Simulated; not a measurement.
**Equation of state of MoSe₂**

```cif
data_structure
_symmetry_space_group_name_H-M 'R3m:H'
_symmetry_Int_Tables_number 160
_cell_length_a 3.2920
_cell_length_b 3.2920
_cell_length_c 19.3920
_cell_angle_alpha 90.000
_cell_angle_beta 90.000
_cell_angle_gamma 120.000
_cell_volume 182.00
loop_
_atom_site_label
_atom_site_type_symbol
_atom_site_symmetry_multiplicity
_atom_site_Wyckoff_symbol
_atom_site_fract_x
_atom_site_fract_y
_atom_site_fract_z
_atom_site_occupancy
Mo1 Mo 3 a 0.00000 0.00000 0.33330 1
Se1 Se 3 a 0.66667 0.33333 0.08297 1
Se2 Se 3 a 0.33333 0.66667 0.24997 1
```

The runs use the primitive cell with vectors (1.646, 0.950, 6.464), (-1.646, 0.950, 6.464), (0.000, -1.901, 6.464) Å, to which the k mesh refers.

Symmetry: R3m, No. 160, trigonal system. The conventional cell has a = 3.292 Å, b = 3.292 Å, c = 19.392 Å, α = 90.00°, β = 90.00°, γ = 120.00°. Mo (site symmetry 3m) is surrounded by 6 Se at 2.49 Å. Se (site symmetry 3m) is surrounded by 3 Mo at 2.49 Å. Se (site symmetry 3m) is surrounded by 3 Mo at 2.49 Å.

The cell comes from COD entry 1528933, which wasn't checked; take it as a given geometry.

Levels of theory: DFT, PBE, all-electron LAPW, scalar-relativistic; DFT, PBE, PAW with the program's default frozen-core files, scalar-relativistic.

For LAPW: a Γ-centred 13×13×13 k mesh, Fermi–Dirac smearing of 0.08 eV, basis error target 1 meV/atom, no spin polarisation. PAW takes a cutoff of 420 eV at this cell. The runs share mesh, smearing and spin set-up. Plane-wave (PAW) pressures include the program's estimate of the Pulay term.

The cell above is scaled evenly, with fractional coordinates and shape held.

```csv
V/V(cell),V (Å³/atom),"P, LAPW (GPa)","P, PAW (GPa)","gap on the k mesh, LAPW (eV)","free energy over the lowest listed, PAW (meV/atom)"
0.9400,19.009,18.18,18.17,0.89,123.5
0.9600,19.413,14.31,14.31,0.91,82.5
0.9800,19.818,?,?,?,?
0.9900,20.020,9.22,9.21,0.93,38.3
1.0000,20.222,7.69,7.68,0.93,27.6
1.0100,20.425,6.24,6.23,0.93,18.8
1.0200,20.627,4.86,4.85,0.93,11.8
1.0400,21.031,2.31,2.30,0.93,2.9
1.0600,21.436,0.01,0.01,0.92,0.0
```

Problem. Fill in the row V/V(cell) = 0.9800.

Solution. P, LAPW (GPa) = 10.83, P, PAW (GPa) = 10.82, gap on the k mesh, LAPW (eV) = 0.92, free energy over the lowest listed, PAW (meV/atom) = 50.9.

Cost: 18 timed runs behind this (inputs of 3 atoms) took 29 s to 7 min of wall time each (median 2 min), on one thread of various Arm Neoverse and Intel Xeon processors. Launch command: `dft run input.yaml --threads 1 --pin off --max-ram 4096MiB --backend cpu --events-out ev --progress --plain --runs-dir out`. The hosts were shared, so the times are rough. The program was a development build.
